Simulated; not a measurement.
Write the native input for the program that does the following.

```yaml
Task: relaxation of cell and atoms
Functional: HSEsol
Potentials_or_basis: built-in PAW
Cutoff: "420 eV (not typed: the program's choice for these potentials)"
k_mesh: 4 × 4 × 4
Occupations: fermi-dirac, width 0.05 eV
Spin: no spin polarisation
```

The system is LaSb.

```
La Sb
1.0
     0.00000    3.24500    3.24500
     3.24500    0.00000    3.24500
     3.24500    3.24500    0.00000
La Sb
1 1
Direct
  0.00000 0.00000 0.00000
  0.50000 0.50000 0.50000
```

These files were run (other wordings do the same):

input

```
crystal:
  lattice:
    - [0.0, 3.245, 3.245]
    - [3.245, 0.0, 3.245]
    - [3.245, 3.245, 0.0]
  atoms:
    - { symbol: La, position: [0.0, 0.0, 0.0] }
    - { symbol: Sb, position: [0.5, 0.5, 0.5] }
hamiltonian:
  xc:
    exchange: hjs_pbesol
    correlation: pbesol
    exx: { coeff: 0.25, omega: 0.207 }
  pseudopotentials: { kind: paw }
kpoints:
  mp_grid: { grid: [4, 4, 4] }
scf:
  occupations: { method: fermi_dirac, width: 0.05 }
output:
  forces: true
  stress: true
  eigenvalues: true
  write_density: true
  write_potential: true
  elf: true
  volumetric_format: npy
relax:
  f_tol: 0.01
  max_steps: 40
  cell: { stress_tol: 0.05 }
```

Results of the run:

| Property | Result |
| --- | --- |
| Relaxed volume | 33.92 Å³/atom |
| Relaxed cell | a = 4.578 Å, b = 4.578 Å, c = 4.578 Å, α = 60.00°, β = 60.00°, γ = 60.00° |
| Space group after relaxing (to 0.05 Å) | Fm-3m (No. 225) |
| Energy gained by relaxing | 0.4 meV/atom |
| Ionic steps | 4 |
| Pressure after relaxing | 0.0 GPa |
| Band gap on the k mesh | none (metal or under the smearing width) |

Caveat: the k mesh is coarse (spacing up to 0.42 Å⁻¹), so the values aren't converged, least of all with exact exchange; the magnetic or orbital state may not be the lowest; the plane-wave basis is chosen anew once the cell has moved, so the energies of steps on either side of that aren't comparable; the PAW data sets come from PBE, with cores solved anew for the run's functional, which leaves a small shift of forces and pressure.

Run time: 33 s on 1 × NVIDIA H100 80GB HBM3 with 2 threads of AMD EPYC 7R13 Processor (Zen 3), on a shared host, peak memory 1.8 GiB.
